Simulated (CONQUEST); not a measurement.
The system is TaS2.

```
Ta S
1.0
     3.35000    0.00000    0.00000
     0.00000    5.80237    0.00000
     0.00000    0.00000    5.86000
Ta S
2 4
Direct
  0.49825 0.50206 0.99788
  0.99825 0.00206 0.99788
  0.49918 0.83301 0.25146
  0.99918 0.33301 0.25146
  0.00217 0.66233 0.75418
  0.50217 0.16233 0.75418
```

The cell isn't the ideal one: atoms moved at random, drawn with an rms of 0.05 Å.

Base run:

| Quantity | Value |
| --- | --- |
| Program | CONQUEST 1.3 |
| Functional | PBE |
| Potentials or basis | PseudoDojo NC PBE, DZ, grid cutoff 120 Ha |
| k mesh | 8 × 5 × 5 |
| Occupations | fermi-dirac, width 0.05 eV |
| Spin | no spin polarisation |

Its results: band gap on the k mesh none (metal or under the smearing width); pressure 15.6 GPa; largest force 2.937 eV/Å.

The run is repeated on the same cell with these changes: potentials or basis from PseudoDojo NC PBE, DZ, grid cutoff 120 Ha to PseudoDojo NC PBE, SZ, grid cutoff 120 Ha. What comes out?

Band gap on the k mesh none (metal or under the smearing width); pressure 20.1 GPa; largest force 3.379 eV/Å.

Caveats: the atomic basis is small; the basis of atomic orbitals isn't converged, which shifts pressures, moduli and gaps; the box holds several primitive cells, so bands are folded and the points are those of the box's own zone (some runs).

Of two timed runs behind this (PBE single point), the shorter took 19 s of wall time and the longer 43 s, on one thread of Intel Xeon Platinum 8559C (Emerald Rapids). Launch command: `Conquest`. The hosts were shared with other jobs, which can slow a run.
